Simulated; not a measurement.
**Calculated electric field gradients for RbAlCl4**

The cell is a computed structure from the Materials Project (it need not be an observed phase).

```cif
data_RbAlCl4
_symmetry_space_group_name_H-M 'Pnma'
_symmetry_Int_Tables_number 62
_cell_length_a 11.2379
_cell_length_b 7.0391
_cell_length_c 9.2777
_cell_angle_alpha 90.000
_cell_angle_beta 90.000
_cell_angle_gamma 90.000
loop_
_atom_site_label
_atom_site_type_symbol
_atom_site_symmetry_multiplicity
_atom_site_Wyckoff_symbol
_atom_site_fract_x
_atom_site_fract_y
_atom_site_fract_z
Rb Rb 4 c 0.1812 0.2500 0.6611
Al Al 4 c 0.0633 0.2500 0.1917
Cl9 Cl 4 c 0.3902 0.2500 0.4030
Cl13 Cl 4 c 0.2028 0.2500 0.0353
Cl17 Cl 8 d 0.0824 0.0027 0.3254
```

One atom of each set is listed.

Method: Kohn–Sham DFT, r2SCAN, plane waves and PAW, scalar-relativistic, 500 eV cutoff, Γ-centred 3×4×3 k-points, Fermi–Dirac smearing 0.02 eV.

V_zz is the principal component of the electric field gradient with the largest magnitude, η = (V_xx − V_yy)/V_zz and C_Q = eQV_zz/h. ν_Q = 3|C_Q|/[2I(2I − 1)].

85Rb: I = 5/2, Q = 276.0 mb; Al-27: I = 5/2, Q = 146.6 mb; ³⁷Cl: I = 3/2, Q = -63.93 mb. Q values from Pyykkö, Mol. Phys. 116, 1328 (2018).

```json
{"site": "Rb", "atoms": "4", "first shell": "12 Cl at 3.35–4.25 Å", "C_Q (MHz)": "-9.14", "η": "0.93", "ν_Q (MHz)": "1.37"}
{"site": "Al", "atoms": "4", "first shell": "4 Cl at 2.13–2.15 Å", "C_Q (MHz)": "-1.32", "η": "0.29", "ν_Q (MHz)": "0.197"}
{"site": "Cl9", "atoms": "4", "first shell": "1 Al at 2.13 Å", "C_Q (MHz)": "-18.4", "η": "0.04", "ν_Q (MHz)": "9.18"}
{"site": "Cl13", "atoms": "4", "first shell": "1 Al at 2.14 Å", "C_Q (MHz)": "-17.4", "η": "0.05", "ν_Q (MHz)": "8.70"}
{"site": "Cl17", "atoms": "8", "first shell": "1 Al at 2.15 Å", "C_Q (MHz)": "-16.4", "η": "0.01", "ν_Q (MHz)": "8.18"}
```

At Cl9, Cl13 and Cl17 V_zz points along its bond to Al (within 1°) in each case.

Without spin–orbit coupling (the program notes it for Rb) the gradients can shift by some per cent, and by up to a factor of two, as the program warns. With these PAW files V_zz is typically within 2 to 3 % of all-electron values, but misses above 10 % occur on Al. Where η is near 1 the sign of V_zz means little.

The run took 3.5 min of wall time (3.5 min of CPU time) and 2.1 GiB at its peak, on 1 thread of Arm Neoverse V1 (aarch64; 8 cores open to the job, memory cap 2.5 GiB, no GPU), a shared host with a load of 0.7 a core.
